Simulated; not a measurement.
CSO: what symmetry allows forces and stress to be

```
C S O
1.0
     3.53030    2.16652    2.11306
    -3.53030    2.16652    2.11306
     0.00000   -3.96880    1.77074
C S O
1 1 1
Direct
  0.79114 0.79114 0.79475
  0.54049 0.54049 0.54097
  0.99857 0.99857 0.99448
```

All numbers below come from DFT PBEsol, scalar-relativistic, plane waves, PAW.

Settings: cutoff 420 eV, Γ-centred mesh 6×6×6 on the computed 3-atom cell, Gaussian smearing of 0.02 eV; no spin polarisation.

This distorted cell has space group Cm, with 2 operations.

Q: Without a calculation: in which directions can each atom feel a force?

A: A force must be left unchanged by every operation that keeps its atom in place, so it lies in the space that those operations leave fixed. Atoms that the group maps onto each other feel forces of one size.
```
atom site symmetry operations at the site equivalent to atom allowed force (Cartesian)
  C1              m                       2                   1  in the plane normal to (1.00, 0.00, 0.00)
  S2              m                       2                   2  in the plane normal to (1.00, 0.00, 0.00)
  O3              m                       2                   3  in the plane normal to (1.00, 0.00, 0.00)
```

That leaves 6 independent force components of 9, tied by 2 conditions that the forces sum to zero, so 4 remain. A relaxation in this cell that keeps the symmetry moves the atoms in these directions alone.

Q: And the stress tensor?

A: It must be invariant under the point group, which leaves 4 independent components: xz, xy vanish.

Q: Do the computed values obey this?

A: Yes. Forces (eV/Å):
```
C1   0.000  0.732  7.176
S2   0.000 -0.207 -2.392
O3   0.000 -0.525 -4.784
```

Stress (GPa, compression positive, xx yy zz yz xz xy): -0.09 -0.19 -4.38 -0.64 0.00 0.00. The program imposes the same operations on density, forces and stress, so this confirms the analysis and is no independent test of the calculation.

The cell holds molecules, and where no dispersion correction was added their binding is poorly described.

The PBEsol single point behind this (3 atoms in its input) took 8.8 s on one thread (processor not recorded). The program was a development build.
